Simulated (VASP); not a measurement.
# B2W in VASP: convergence with ENCUT

The system is B2W.

```xyz
3
Lattice="3.0200 0.0000 0.0000 -1.5100 2.6154 0.0000 0.0000 0.0000 3.0500" Properties=species:S:1:pos:R:3 pbc="T T T"
W     0.0011    0.0127    0.0228
B     1.4914    0.8756    1.5169
B    -0.0109    1.7291    1.5364
```

The cell isn't the ideal one: atoms moved at random, drawn with an rms of 0.02 Å.

| Quantity | Value |
| --- | --- |
| Program | VASP 6.6.1 |
| Task | single point |
| Functional | r2SCAN |
| Potentials or basis | VASP PAW PBE potentials, release 64 (W_sv_GW, B_GW) |
| Cutoff | 200 eV |
| k mesh | 7 × 7 × 7 |
| Occupations | gaussian, width 0.02 eV |
| Spin | no spin polarisation |

These are the settings of the first run; the series varies ENCUT, with any setting tied to it.

Hardware: 1 thread of Intel(R) Xeon(R) 6975P-C (Granite Rapids), on a shared host.

Question: The values tried are 200 eV, 250 eV, 300 eV, 350 eV, 400 eV, 450 eV, 500 eV, 600 eV, 800 eV, loosest first. From which on does the energy stay within 1 meV/atom of the tightest run that finished?

Answer: From 600 eV on.

```
 ENCUT  energy less the tightest run, at zero smearing (meV/atom)  largest force (eV/Å)  SCF cycles  CPU time (s)  peak memory (GiB)
200 eV                                                    1293.77                 0.475          19            21               0.13
250 eV                                                     273.41                 0.475          20            28               0.14
300 eV                                                      70.77                 0.540          18            59               0.15
350 eV                                                      20.49                 0.529          18            66               0.16
400 eV                                                       6.14                 0.530          17            70               0.16
450 eV                                                       4.00                 0.528          17            70               0.19
500 eV                                                       3.08                 0.528          18            79                0.2
600 eV                                                       0.72                 0.527          19            82               0.22
800 eV                                                       0.00                 0.527          19           200               0.27
```

Against the tightest run, the largest force stays within 0.005 eV/Å from 350 eV on. The tightest run that finished is the yardstick and may itself not be fully converged.

Caveat, for the tightest run too: the PAW data sets were made with another functional, which shifts forces and pressure a little. Spin-orbit coupling is left out, which matters for the levels of W.
